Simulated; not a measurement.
A first try at a single point of LiB, space group Pnma, using the program through its Python package.

Script `scf_lib.py`:
```python
"""Self-consistent field of LiB at the given structure."""

import dft as az


def main() -> None:
    crystal = (
        az.Lattice.of((6.150395, 0.0, 0.0), (0.0, 3.079669, 0.0), (0.0, 0.0, 5.715397))
        .atom("Li", (0.256651, 0.25, 0.242213))
        .atom("Li", (0.743349, 0.75, 0.757787))
        .atom("Li", (0.243349, 0.75, 0.742213))
        .atom("Li", (0.756651, 0.25, 0.257787))
        .atom("B", (0.499295, 0.25, 0.526914))
        .atom("B", (0.500705, 0.75, 0.473086))
        .atom("B", (0.000705, 0.75, 0.026914))
        .atom("B", (0.999295, 0.25, 0.973086))
    )

    # settings of the run
    setup = (
        crystal.calculation()
        .functional(az.Functional.PBESOL)
        .basis(470)
        .kpoints(4, 8, 5)
        .occupations("Marzari-Vanderbilt", width=0.1)
        .scf(tolerance=1e-08)
    )
    def show(event):
        row = event["data"]
        if event["event"] == "scf_iter" and row.get("harris_foulkes_ev") is not None:
            print(f"  iteration {row['iter']:3d}  Harris-Foulkes {row['harris_foulkes_ev']:.5f} eV  residual {row['dr2_ev']:.2e}")


    out = setup.session().plan().execute(on_event=show)
    r = out.report

    print("%-22s %14.5f eV" % ("F = E - TS", r["energy_ev"]))
    print("%-22s %14.5f eV" % ("E", r["internal_energy_ev"]))
    print("%-22s %14.5f eV" % ("Harris-Foulkes", r["harris_foulkes_ev"]))
    print("%-22s %14.5f eV" % ("Fermi level", r["fermi_energy_ev"]))

    # accept the result only where the loop met its thresholds and nothing is doubted
    problems = list(r["published_state_doubts"])
    if not r["converged"] or r.get("closed_by") != "deck_thresholds":
        problems.append("loop closed by " + str(r.get("closed_by")))
    print("accepted" if not problems else f"check before use: {problems}")

    terms = r["components"]
    print({name: round(terms[name], 3) for name in ("e_kinetic", "e_hartree", "e_xc", "e_local", "e_nonlocal", "e_ewald", "e_paw") if name in terms})


if __name__ == "__main__":
    main()
```

```console
$ python scf_lib.py
  iteration   1  Harris-Foulkes -1423.12756 eV  residual 3.53e-02
  iteration   2  Harris-Foulkes -1423.12649 eV  residual 2.34e-03
  iteration   3  Harris-Foulkes -1423.12824 eV  residual 5.42e-05
  iteration   4  Harris-Foulkes -1423.12844 eV  residual 4.58e-07
  iteration   5  Harris-Foulkes -1423.12847 eV  residual 7.83e-09
  iteration   6  Harris-Foulkes -1423.12846 eV  residual 5.30e-11
  iteration   7  Harris-Foulkes -1423.13456 eV  residual 7.49e-08
  iteration   8  Harris-Foulkes -1423.13456 eV  residual 2.39e-07
  iteration   9  Harris-Foulkes -1423.13456 eV  residual 6.70e-08
  iteration  10  Harris-Foulkes -1423.13456 eV  residual 1.39e-08
  iteration  11  Harris-Foulkes -1423.13456 eV  residual 4.41e-10
Traceback (most recent call last):
  File "scf_lib.py", line 53, in <module>
    main()
    ~~~~^^
  File "scf_lib.py", line 37, in main
    print("%-22s %14.5f eV" % ("F = E - TS", r["energy_ev"]))
                                             ~^^^^^^^^^^^^^
KeyError: 'energy_ev'
$ echo $?
1
```

Why does it end like this?

The fault: the report has no such key (the free energy stands under free_energy_ev). The correction:

```diff
--- before
+++ after
@@ -36,3 +36,3 @@
 
-    print("%-22s %14.5f eV" % ("F = E - TS", r["energy_ev"]))
+    print("%-22s %14.5f eV" % ("F = E - TS", r["free_energy_ev"]))
     print("%-22s %14.5f eV" % ("E", r["internal_energy_ev"]))
```

The mended script runs so:

```console
$ python scf_lib.py
  iteration   1  Harris-Foulkes -1423.12756 eV  residual 3.53e-02
  iteration   2  Harris-Foulkes -1423.12649 eV  residual 2.34e-03
  iteration   3  Harris-Foulkes -1423.12824 eV  residual 5.42e-05
  iteration   4  Harris-Foulkes -1423.12844 eV  residual 4.58e-07
  iteration   5  Harris-Foulkes -1423.12847 eV  residual 7.83e-09
  iteration   6  Harris-Foulkes -1423.12846 eV  residual 5.30e-11
  iteration   7  Harris-Foulkes -1423.13456 eV  residual 7.49e-08
  iteration   8  Harris-Foulkes -1423.13456 eV  residual 2.39e-07
  iteration   9  Harris-Foulkes -1423.13456 eV  residual 6.70e-08
  iteration  10  Harris-Foulkes -1423.13456 eV  residual 1.39e-08
  iteration  11  Harris-Foulkes -1423.13456 eV  residual 4.41e-10
F = E - TS                -1423.13456 eV
E                         -1423.13456 eV
Harris-Foulkes            -1423.13456 eV
Fermi level                   2.53547 eV
accepted
{'e_kinetic': 276.152, 'e_hartree': 252.617, 'e_xc': -167.039, 'e_local': -804.455, 'e_nonlocal': -82.965, 'e_ewald': -516.768, 'e_paw': -380.734}
```

What to keep in mind:
- Total energies depend on the potentials; only differences at equal settings carry meaning. A total without «per atom» is that of the cell as typed.
- The energy terms are those on the plane-wave grid, with the one-centre PAW part apart; the terms shown are only some of the summands, so they needn't add up to F.
- An absolute Fermi energy rests on an arbitrary zero of the periodic potential and has no direct meaning.
- An opening on this mesh may only mean that it misses a point where bands touch.
- The structure comes from a database of computed cells and needn't be a stable or known phase.
- It ran for 10 s on 1 thread of Arm Neoverse V1 (shared host), peak memory 0.43 GiB.
